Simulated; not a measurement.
# HfAs: a trial structure relaxed, part 3 of 3

Where does HfAs go from the start given, structure listed in a database for this formula (P6_3/mmc, No. 194)?

DFT PBE, scalar-relativistic, plane waves, PAW. Earlier steps stand in the parts before.

### 4 A run with other settings

input.yaml

```yaml
crystal:
  lattice:
    - [3.8040292652, 0.0, 0.0]
    - [-1.9020146326, 3.2943859805, 0.0]
    - [0.0, 0.0, 12.7770332744]
  atoms:
    - { symbol: Hf, position: [0.3333333333, 0.6666666667, 0.3831112068] }
    - { symbol: Hf, position: [0.6666666667, 0.3333333333, 0.8831112068] }
    - { symbol: Hf, position: [0.6666666667, 0.3333333333, 0.6168887932] }
    - { symbol: Hf, position: [0.3333333333, 0.6666666667, 0.1168887932] }
    - { symbol: As, position: [0.6666666667, 0.3333333333, 0.25] }
    - { symbol: As, position: [0.3333333333, 0.6666666667, 0.75] }
    - { symbol: As, position: [0.0, 0.0, 0.5] }
    - { symbol: As, position: [0.0, 0.0, 0.0] }
basis:
  ecutwfc: 420
kpoints:
  mp_grid: { grid: [1, 1, 1] }
hamiltonian:
  xc: pbe
scf:
  occupations: { method: gaussian, width: 0.1 }
  max_iter: 60
output:
  forces: true
  eigenvalues: true
  stress: true
```

On the command line:

```console
> dft run input.yaml --threads 1 --pin off --max-ram 2560MiB --backend cpu --events-out ev --progress --plain --runs-dir out
```

What it wrote, shortened:

```text
Warning: RAYON_NUM_THREADS=1 ignored (pool sized by the plan → 1); use --threads N
[...]
Pseudopotentials: kind: paw
Pseudopotential: Hf, paw, valence charge 26, recommended cutoff 420 eV (normal), Hf.paw
Pseudopotential: As, paw, valence charge 15, recommended cutoff 420 eV (normal), As.paw
Functional definition: PBE
[...]
Crystal: 8 atoms, lattice volume = 160.121 Å³
[...]
  atom   4  Hf    -0.00000000     0.00000000    -0.10678049
  atom   5  As    -0.00000000     0.00000000     0.00000000
  atom   6  As     0.00000000    -0.00000000     0.00000000
  atom   7  As    -0.00000000     0.00000000     0.00000000
  atom   8  As    -0.00000000     0.00000000     0.00000000
[...]
--- Stress (GPa, compression-positive) ---
       27.795303      -0.000000       0.000000
        0.000000      27.795303       0.000000
        0.000000       0.000000     -12.100258
  P = ⅓ Tr σ = 14.4968 GPa (144.968 kbar)
--- Band table (eV) ---
[...]
```

Run time: 1.5 s. Hardware: 1 thread of Arm Neoverse V2, shared host; peak memory 0.34 GiB.

### 5 Checking the result

This run ends as converged. That alone doesn't make the input a sound one.

In the input, kpoints.mp_grid.grid is [1, 1, 1]. The zone is sampled at a single point, which suits only large cells or molecules.

The way back: set kpoints.mp_grid.grid to [12, 12, 4].

```csv
run,ending,energy change,pressure (GPa),gap (eV),force (eV/Å),cycles,time
step 3,converged,0,0.0,0.00,0.00,-,4.5 min
altered,converged,+2.64 eV/atom,14.5,0.00,0.11,11,1.5 s
```

Changing the k-point mesh moves the energy by +2.64 eV/atom, and the pressure goes from 0.0 to 14.5 GPa and the largest force goes from 0.00 to 0.11 eV/Å. The energy is not variational in the mesh, so the sign tells nothing.

### 6 Results

The summary covers parts 1 to 3. Changes of volume or cell count from the first structure of part 1.

Formation energies count from the elements, computed with the same settings in runs not shown here.

| quantity | value |
| --- | --- |
| cell | a = 3.804 Å, b = 3.804 Å, c = 12.777 Å, α = 90.00°, β = 90.00°, γ = 120.00° |
| space group | P6_3/mmc (No. 194) |
| volume | 20.02 Å³/atom |
| gap on the mesh | none (metal) |
| formation energy from the elements | -0.992 eV/atom |

**Reading.** The space group stayed P6_3/mmc, and from the first guess the volume went from 19.69 to 20.02 Å³/atom. With -0.99 eV/atom it lies under the elements, which doesn't yet make it stable against other compounds of them. Spin-orbit coupling is left out for Hf.
